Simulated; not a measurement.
Wanted: the native input for a run.

```yaml
Task: relaxation of cell and atoms
Functional: revPBE
Potentials_or_basis: built-in PAW
Cutoff: "420 eV (not typed: the program's choice for these potentials)"
k_mesh: 10 × 10 × 5
Occupations: fermi-dirac, width 0.05 eV
Spin: no spin polarisation
```

Crystal: CuO (Tenorite).

```xyz
4
Lattice="2.3418 -1.7113 0.0000 2.3418 1.7113 0.0000 -0.8500 0.0000 5.0579" Properties=species:S:1:pos:R:3 pbc="T T T"
Cu    0.7459   -0.8557    2.5289
Cu    1.1709    0.8557    0.0000
O     1.7043    0.2793    3.7934
O     2.1293   -0.2793    1.2645
```

These files were run (other wordings do the same):

input.yaml

```yaml
crystal:
  lattice:
    - [2.34185, -1.7113, 0.0]
    - [2.34185, 1.7113, 0.0]
    - [-0.8500274268, 0.0, 5.0578693947]
  atoms:
    - { symbol: Cu, position: [0.5, 0.0, 0.5] }
    - { symbol: Cu, position: [0.0, 0.5, 0.0] }
    - { symbol: O, position: [0.4184, 0.5816, 0.75] }
    - { symbol: O, position: [0.5816, 0.4184, 0.25] }
hamiltonian:
  xc: revpbe
  pseudopotentials: { kind: paw }
kpoints:
  mp_grid: { grid: [10, 10, 5] }
scf:
  occupations: { method: fermi_dirac, width: 0.05 }
output:
  forces: true
  stress: true
relax:
  f_tol: 0.01
  max_steps: 40
  cell: { stress_tol: 0.05 }
```

Potentials or basis: built-in PAW.

Launch:

```sh
$ dft run input.yaml --threads 2 --pin off --max-ram 5632MiB --backend cpu --events-out ev --progress --plain --runs-dir out
```

Results of the run:

The relaxed volume is 11.50 Å³/atom. The relaxed cell is a = 2.980 Å, b = 2.980 Å, c = 5.180 Å, α = 90.01°, β = 90.01°, γ = 89.90°. The space group after relaxing (to 0.05 Å) is P4_2/mmc (No. 131). The energy gained by relaxing is 69.0 meV/atom, the ionic steps are 23 and the pressure after relaxing is 0.0 GPa.

Caveat: the plane-wave basis is chosen anew once the cell has moved, so the energies of steps on either side of that aren't comparable; the pressure holds a Pulay correction of +0.6 GPa for the finite cutoff; the volume moved by +13 % from the deposited cell, more than functionals usually miss; the run has no spin polarisation; the PAW data sets come from PBE, with cores solved anew for the run's functional, which leaves a small shift of forces and pressure.

It took 3.8 min on 2 threads of Intel(R) Xeon(R) Processor @ 2.50GHz (Skylake/Cascade Lake), on a shared host, peak memory 0.47 GiB.
